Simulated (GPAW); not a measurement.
**SrNbO3 in GPAW: the effect of target pressure**

SrNbO3:

```
Nb Sr O
1.0
     4.06969    0.00000    0.00000
     0.00000    4.06969    0.00000
     0.00000    0.00000    4.06969
Nb Sr O
1 1 3
Direct
  0.00000 0.00000 0.00000
  0.50000 0.50000 0.50000
  0.50000 0.00000 0.00000
  0.00000 0.00000 0.50000
  0.00000 0.50000 0.00000
```

The cell comes from a database or a generator and needn't be the stable form of this composition.

Alike in all runs:

| Quantity | Value |
| --- | --- |
| Program | GPAW 26.7.0 |
| Task | relaxation of cell and atoms |
| Functional | PBEsol |
| Potentials or basis | PAW data sets generated in the run's folder for this functional |
| Cutoff | 800 eV |
| Basis | pw |
| k mesh | 6 × 6 × 6 |
| Occupations | fermi-dirac, width 0.05 eV |
| Spin | no spin polarisation |

Each run relaxes the cell or the atoms first.

| target pressure | target pressure | relaxed volume (Å³/atom) |
| --- | --- | --- |
| 0 GPa | - | 12.90 |
| 2 GPa | 2 GPa | 12.77 |
| 5 GPa | 5 GPa | 12.59 |
| 10 GPa | 10 GPa | 12.31 |
| 20 GPa | 20 GPa | 11.83 |
| 30 GPa | 30 GPa | ? |

**Question.** What does the run with target pressure 30 GPa give?

**Answer.** Relaxed volume 11.41 Å³/atom.

Worked out: In Murnaghan's law V^(-B') rises as a straight line in P. The other rows fit best with B' = 3.7, V0 = 12.90 Å³/atom and B0 = 196 GPa, which gives 11.43 Å³/atom at 30 GPa, against the run's 11.41.

Caveats: the real-space grid changes only in steps as the cell moves; an odd number of electrons without spin polarisation forces a metal; a magnetic or distorted state may lie lower; the volume moved by over 15 % at a fixed basis, so the end points are rough (some runs).

Run times: 6 timed runs behind this (PBEsol cell relaxation; inputs of 5 atoms) needed 3 to 3.7 min of wall time each (median 3.1 min), on one thread of Arm Neoverse V1. The hosts were shared, so the times are rough.
